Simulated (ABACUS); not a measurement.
Here is an ABACUS 3.10.1 calculation.

The input INPUT:

```
INPUT_PARAMETERS
suffix              SnS
calculation         nscf
basis_type          pw
pseudo_dir          ./
symmetry            -1
dft_functional      pz
ecutwfc             103.0
pseudo_rcut         10
nspin               1
nbands              40
ks_solver           dav
smearing_method     fd
smearing_sigma      0.00367493
scf_thr             1e-08
scf_nmax            100
mixing_type         broyden
mixing_beta         0.7
init_chg            file
pw_diag_thr         1e-07
out_band            1
kpar                4
```

STRU

```
ATOMIC_SPECIES
Sn 118.7100 Sn.upf
S 32.0600 S.upf

LATTICE_CONSTANT
11.5333804718

LATTICE_VECTORS
0.3398216154 -0.9404899094 0.0000000000
0.3398216154 0.9404899094 0.0000000000
0.0000000000 0.0000000000 0.6843948348

ATOMIC_POSITIONS
Cartesian

Sn
0.0
2
0.3398216154 0.7147723312 0.5132961261 1 1 1
0.3398216154 -0.7147723312 0.1710987087 1 1 1

S
0.0
2
0.3398216154 0.2840279526 0.5132961261 1 1 1
0.3398216154 -0.2840279526 0.1710987087 1 1 1
```

The input KPT:

```
K_POINTS
14
Line
0.00000000 0.00000000 0.00000000 10 // G
0.28263877 0.28263877 0.00000000 10 // X
0.00000000 0.50000000 0.00000000 10 // S
0.00000000 0.50000000 0.50000000 10 // R
0.28263877 0.28263877 0.50000000 10 // A
0.00000000 0.00000000 0.50000000 10 // Z
0.00000000 0.00000000 0.00000000 10 // G
-0.50000000 0.50000000 0.00000000 10 // Y
-0.28263877 0.71736123 0.00000000 10 // X1
-0.28263877 0.71736123 0.50000000 10 // A1
-0.50000000 0.50000000 0.50000000 10 // T
-0.50000000 0.50000000 0.00000000 1 // Y
0.00000000 0.00000000 0.50000000 10 // Z
-0.50000000 0.50000000 0.50000000 1 // T
```

Potentials or basis: PseudoDojo NC SR 0.4.1 LDA stringent, plane waves.

Launch:

```console
$ OMP_NUM_THREADS=1 mpirun -np 4 abacus > log
```

Task: What does it give for the band gap along the path?

Result: 0.56 eV, indirect (least direct gap 0.63 eV).

Levels at the corners of the path, in eV from the Fermi level:
```
point  band 25  band 26  band 27  band 28  band 29  band 30  band 31  band 32
    Γ    -3.24    -2.40    -1.91    -0.79     3.54     3.57     3.76     4.08
    X    -1.99    -1.98    -1.54    -0.32     0.93     0.94     1.63     2.12
    S    -2.15    -1.96    -1.04    -0.49     1.12     1.16     1.20     2.48
    R    -3.92    -3.92    -1.95    -1.95     2.30     2.30     4.15     4.15
    A    -3.31    -3.31    -2.04    -2.04     2.18     2.18     4.40     4.40
    Z    -1.99    -1.99    -0.65    -0.65     0.92     0.92     1.67     1.67
    Γ    -3.24    -2.40    -1.91    -0.79     3.54     3.57     3.76     4.08
    Y    -2.44    -2.23    -1.89    -0.85     0.28     3.04     3.69     4.09
   X1    -1.99    -1.98    -1.54    -0.32     0.93     0.94     1.63     2.12
   A1    -3.31    -3.31    -2.04    -2.04     2.18     2.18     4.40     4.40
    T    -1.94    -1.94    -1.33    -1.33     1.53     1.53     2.22     2.22
    Y    -2.44    -2.23    -1.89    -0.85     0.28     3.04     3.69     4.09
    Z    -1.99    -1.99    -0.65    -0.65     0.92     0.92     1.67     1.67
    T    -1.94    -1.94    -1.33    -1.33     1.53     1.53     2.22     2.22
```

Caveat: the density is read from an earlier self-consistent run, whose mesh may be coarse; spin-orbit coupling is left out, which moves the levels of the heavy elements; the cell was measured hot, at 905 K.

Timing: the ABACUS run behind this (4 atoms in its input, one SCF iteration) took 67 s of wall time on 4 MPI ranks of AMD EPYC 7R43 (Zen 3). The host was shared with other jobs.
